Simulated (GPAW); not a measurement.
Runs of GPAW 26.7.0 on SiO2. The structure is tetragonal, space group P4_2/mnm (No. 136). Conventional cell: a = 4.233 Å, b = 4.233 Å, c = 2.693 Å, α = 90.00°, β = 90.00°, γ = 90.00°. Si (site symmetry mmm) is surrounded by 6 O at 1.78 to 1.84 Å. O (site symmetry m2m) is surrounded by 3 Si at 1.78 to 1.84 Å. The cell comes from a database or a generator and needn't be the stable form of this composition.

```tsv
task	level	potentials or basis	cell	k mesh	band path	band points	optimizer	fmax	max steps	gap on the mesh (eV)	pressure (GPa)	largest force (eV/Å)
band structure	LDA	the program's PAW data sets (release 1.2.1) made for this functional, pw	as given	5 × 5 × 8	GXMGZRAZ,XR,MA	60	-	-	-	(b)	-10.0	0.04
band structure	PBE	GPAW PAW data sets (gpaw-data 1.2.1), pw	as given	5 × 5 × 8	GXMGZRAZ,XR,MA	60	-	-	-	5.07	(a)	0.09
relaxation of cell and atoms	PBEsol	PAW data sets generated in the run's folder for this functional, pw	relaxed to 30 GPa	4 × 4 × 7	-	-	BFGS	0.02 eV/Å	60	6.55	30.0	0.01
relaxation of cell and atoms	PBEsol	PAW data sets generated in the run's folder for this functional, pw	relaxed	4 × 4 × 7	-	-	BFGS	0.02 eV/Å	60	5.17	0.1	0.01
band structure	r2SCAN	GPAW PAW data sets (gpaw-data 1.2.1), pw	as given	5 × 5 × 8	GXMGZRAZ,XR,MA	60	-	-	-	6.08	-6.4	0.04
relaxation of cell and atoms	PBEsol	PAW data sets generated in the run's folder for this functional, pw	relaxed to 10 GPa	4 × 4 × 7	-	-	BFGS	0.02 eV/Å	60	5.66	10.0	0.01
relaxation of cell and atoms	PBEsol	PAW data sets generated in the run's folder for this functional, pw	relaxed to 5 GPa	4 × 4 × 7	-	-	BFGS	0.02 eV/Å	60	5.42	5.0	0.01
```

Alike in all rows: no spin polarisation; cutoff (eV) 800; smearing fermi-dirac 0.05 eV.

Question: Fill in the values left out.

Answer: (a) 3.6; (b) 5.04.

Caveats: the real-space grid changes only in steps as the cell moves (some runs); the PAW data sets were made with another functional, which shifts forces and pressure a little (some runs).

Wall time of the runs with 6 atoms in the input: PBE band structure, 92 s; LDA band structure, 1.9 min; PBEsol cell relaxation (4 runs), 2.1 to 4.3 min each; r2SCAN band structure, 4 min. They ran on one thread of various Arm Neoverse and Intel Xeon processors. Each time covers all that its run computed. The hosts were shared with other jobs.
